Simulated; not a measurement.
**Li2S: energy along a strain**

Li2S, Fm-3m, a = 5.708 Å (as given, not relaxed at this level: -1.1 GPa). The program: PBEsol, PAW, 420 eV, Γ-centred 8×8×8 mesh on 3 atoms, Gaussian smearing 0.05 eV; no spin polarisation. Cell vectors (Å): 0.000 2.854 2.854; 2.854 0.000 2.854; 2.854 2.854 0.000. The cell is strained by x per cent times the pattern (0 0 0 0 1 0) in the order xx yy zz yz xz xy (engineering shears), with fractional coordinates held. y is the free energy over the start, V0 = 15.498 Å³/atom. Symmetry makes y even in x. Points with a strain past 8.5 % were computed too (4) and aren't used here.

```tsv
x (%)	y (meV/atom)
-7.50	9.21
0.00	0.00
1.87	0.57
3.75	2.29
5.62	?
```

Q: Fit y = c2 x² + c4 x⁴ to the other rows, get the stiffness along the pattern, and predict the missing energy.

A: Least squares on the rows shown. y = 0.1626 x² + 2.043×10⁻⁵ x⁴. The clamped-ion stiffness p·C·p = 2 × 1.626 eV × 160.2 / 15.498 Å³ = 34 GPa, which is C55 in these axes (C44 of the cubic crystal) (second derivative at the start, which stands under stress). At x = 5.62 the fit asked for gives 5.16 meV/atom. The run gave 5.15 meV/atom, so the fit is 0.01 meV/atom too high, a small miss on the scale of the series.

Time and hardware: 9 of the runs behind this (PBEsol single point; inputs of 3 atoms) took 0.62 to 1.4 s of wall time each (median 1.3 s), on one thread (processor not recorded). The program was a development build.
